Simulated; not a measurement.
## AgI: course of a relaxation

Level of theory: DFT PBE, scalar-relativistic, plane waves, PAW. (420 eV cutoff, 6×6×4 k-mesh, Gaussian smearing of 0.02 eV, no spin polarisation)

What was changed: biaxial strain in the a-b plane, c and atoms relaxed: +6.0 %.

Input:

```yaml
crystal:
  lattice:
    - [4.9659818886, 0.0, 0.0]
    - [0.0, 4.9659818886, 0.0]
    - [0.0, 0.0, 6.3950449186]
  atoms:
    - { symbol: Ag, position: [0.5, 0.0, 0.25] }
    - { symbol: Ag, position: [0.0, 0.5, 0.75] }
    - { symbol: I, position: [0.0, 0.0, 0.0] }
    - { symbol: I, position: [0.5, 0.5, 0.5] }
basis:
  ecutwfc: 420
kpoints:
  mp_grid: { grid: [6, 6, 4] }
hamiltonian:
  xc: pbe
scf:
  occupations: { method: gaussian, width: 0.02 }
output:
  forces: true
  stress: true
  eigenvalues: true
relax:
  adjacent_minimum: "off"
  f_tol: 0.008
  max_steps: 40
  cell: { stress_tol: 0.05, fix: [a, b, gamma] }
```

F is the free energy. Steps run on the plane waves of an earlier cell, but the last one, and at times one on the way, on a freshly chosen basis, so a repeated geometry can differ a little in energy. The held parts of the cell keep their stress, so P needn't end at zero.

Steps:

| step | F − F(1) (eV) | largest force component (eV/Å) | V (Å³/atom) | P (GPa) |
| --- | --- | --- | --- | --- |
| 1 | 0.0000 | 0.000 | 39.427 | -1.75 |
| 2 | -0.0296 | 0.000 | 38.270 | -1.28 |
| 3 | -0.0427 | 0.000 | 36.799 | -0.56 |
| 4 | -0.0428 | 0.000 | 36.934 | -0.63 |
| 5 | -0.0409 | 0.000 | 36.934 | -0.63 |

Relaxed structure:

```cif
data_structure
_symmetry_space_group_name_H-M 'P 1'
_symmetry_Int_Tables_number 1
_cell_length_a 4.9660
_cell_length_b 4.9660
_cell_length_c 5.9907
_cell_angle_alpha 90.000
_cell_angle_beta 90.000
_cell_angle_gamma 90.000
_cell_volume 147.74
loop_
_atom_site_label
_atom_site_type_symbol
_atom_site_fract_x
_atom_site_fract_y
_atom_site_fract_z
_atom_site_occupancy
Ag1 Ag 0.50000 0.00000 0.25000 1
Ag2 Ag 0.00000 0.50000 0.75000 1
I1 I 0.00000 0.00000 0.00000 1
I2 I 0.50000 0.50000 0.50000 1
```

Symmetry: I-4m2, No. 119, tetragonal system. The conventional cell has a = 4.966 Å, b = 4.966 Å, c = 5.991 Å, α = 90.00°, β = 90.00°, γ = 90.00°. Ag (site symmetry -4m2) has 4 I at 2.90 Å as nearest neighbours. I (site symmetry -4m2) has 4 Ag at 2.90 Å as nearest neighbours.

The run converged. The run took roughly 50 core-seconds.